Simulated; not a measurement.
**CsCdCl3: how the free axis answers a strain**

CsCdCl3, Pm-3m, a = 5.257 Å. The structure is a COD entry; whether it is the stable form wasn't checked. The program: r2SCAN, PAW, 500 eV, Γ-centred 6×6×6 mesh on 5 atoms, Gaussian smearing 0.02 eV; no spin polarisation. Series: biaxial strain in the a-b plane, c and atoms relaxed; x is the strain in per cent. y is the change of c in per cent of 5.257 Å.

```tsv
x (%)	y (%)
-6.0	?
-4.0	3.04
-2.0	1.46
0.0	0.00
2.0	-1.28
4.0	-2.42
6.0	-3.46
```

Question: Fit y = c1 x + c2 x² to the other rows, say what c1 measures, and predict the missing y.

Answer: Least squares on the rows shown. y = −0.6853 x + 0.01854 x². With no stress along c, c1 = −2C12/C11 = -0.685. At x = -6.0 the fit asked for gives 4.78 %. The run gave 4.78 %, the same to the digits shown.

Symmetry holds off the tilts and polar distortions that many cubic perovskites undergo.

Run times: 14 of the runs behind this (inputs of 5 atoms) took 14 to 95 s of wall time each (median 51 s), on one thread of Arm Neoverse V1 or Intel Xeon Platinum 8259CL (Skylake/Cascade Lake). The hosts were shared, and the program was a development build.
